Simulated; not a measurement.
# Does relaxation matter for the field gradients of KCl with Se replacing Cl?

Start: a supercell of KCl (CsCl type, Pm-3m) built from a Materials Project structure (computed, not necessarily an observed phase), with all atoms left at the host's positions.

Space group Fm-3m (No. 225); a = 15.3568 Å.

| site | Wyckoff | site symmetry | x | y | z |
| --- | --- | --- | --- | --- | --- |
| K1 | 32f | .3m | 0.3750 | 0.8750 | 0.8750 |
| K6 | 32f | .3m | 0.6250 | 0.1250 | 0.3750 |
| Se | 4b | m-3m | 0.5000 | 0.0000 | 0.0000 |
| Cl18 | 24d | m.mm | 0.5000 | 0.2500 | 0.2500 |
| Cl21 | 8c | -43m | 0.7500 | 0.2500 | 0.2500 |
| Cl24 | 24e | 4m.m | 0.7500 | 0.5000 | 0.5000 |
| Cl28 | 4a | m-3m | 0.0000 | 0.5000 | 0.5000 |

One atom of each set is listed; the run and its k-mesh use a cell of 32 atoms with edges of 10.86, 10.86, 10.86 Å.

Computed with an electronic-structure code: DFT, PBE, plane waves and PAW, scalar-relativistic, 420 eV cutoff, Γ-centred 2×2×2 k-points, Fermi–Dirac smearing 0.01 eV, cell charge -1.

The largest force at the start is 0.41 eV/Å. Relaxing the ions at fixed cell moves them by 0.145 Å at most (atom 26, Cl) and 0.073 Å rms.

| site | moved (Å) | first shell before | first shell after | V_zz before (10²¹ V/m²) | η before |
| --- | --- | --- | --- | --- | --- |
| K1 | 0.074 | 1 Se at 3.32 Å, 7 Cl at 3.32 Å | 1 Se at 3.25 Å, 7 Cl at 3.35–3.40 Å; also 3 K at 3.75 Å | -1.33 | 0.00 |
| K6 | 0.006 | 8 Cl at 3.32 Å | 8 Cl at 3.25–3.33 Å | 0.095 | 0.00 |
| Se | 0.000 | 8 K at 3.32 Å | 8 K at 3.25 Å | 0.00 | – |
| Cl18 | 0.000 | 8 K at 3.32 Å | 8 K at 3.32–3.35 Å | -0.63 | 0.12 |
| Cl24 | 0.145 | 8 K at 3.32 Å | 8 K at 3.25–3.39 Å | -1.26 | 0.00 |

(1) What are V_zz and η after the relaxation?

## Answers

(1) 

```json
{"site": "K1", "V_zz after": "-1.47", "η after": "0.00", "change of V_zz": "-0.14"}
{"site": "K6", "V_zz after": "0.008", "η after": "0.00", "change of V_zz": "-0.09"}
{"site": "Se", "V_zz after": "0.00", "η after": "–", "change of V_zz": "0.00"}
{"site": "Cl18", "V_zz after": "0.14", "η after": "0.57", "change of V_zz": "+0.77"}
{"site": "Cl24", "V_zz after": "-1.14", "η after": "0.00", "change of V_zz": "+0.12"}
```

The largest change of V_zz is on Cl18, from -0.63 to 0.14. In per cent, |V_zz| changes by +11 on K, -10 on Cl (all sites that start above 0.5, bar those whose gradient vanishes or changes sign or whose main axis turns by over 40°). Where |V_zz| stays above 0.1, η moves most on Cl18, from 0.12 to 0.57. V_zz changes sign on Cl18 (same axis). Other sites without a gradient aren't listed.

The defect repeats with the cell of 32 atoms, so it feels its images: sites between two images don't show the values beside a lone defect, and zeros or small values of η there can come from the images' arrangement. A uniform background compensates the cell's charge.
Before: The neighbours have not yet relaxed around the defect (largest force 0.41 eV/Å), so a real crystal will differ.
After: The relaxation keeps the site symmetry m-3m of the start, so the impurity can't leave its site; a start off the site could end lower.

Timing: of two timed runs behind this (inputs of 32 atoms), the shorter needed 63 s of wall time and the longer 1.8 min, on one thread of Arm Neoverse V1. Launch command: `dft run input.yaml --threads 1 --pin off --max-ram 3072MiB --backend cpu --events-out ev --progress --plain --runs-dir out`. The machines were shared, so the times are rough. The program was a development build.
